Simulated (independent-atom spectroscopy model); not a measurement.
**Electron backscattering and penetration of Cu₂WS₄**

Material: Cu₂WS₄, density 4.888 g/cm³ (from a cell in the Crystallography Open Database). Monte Carlo simulation with 6000 electron tracks, free-atom Dirac elastic cross sections and the Joy-Luo stopping power; no straggling, secondaries or channelling.

Beam tilt 0° from the normal.

```tsv
beam (keV)	backscatter coefficient	mean exit energy / beam energy	depth holding 99 % of tracks (nm)	median deposition depth (nm)	radius holding 90 % of exits (nm)
10	0.34	0.72	610	190	320
30	0.34	0.72	3700	1100	2000
50	0.36	0.71	8600	2600	4700
```

Run: 2.4 s of CPU time on 1 thread of Intel(R) Xeon(R) Processor @ 2.60GHz (shared host), peak memory 0.87 GiB.
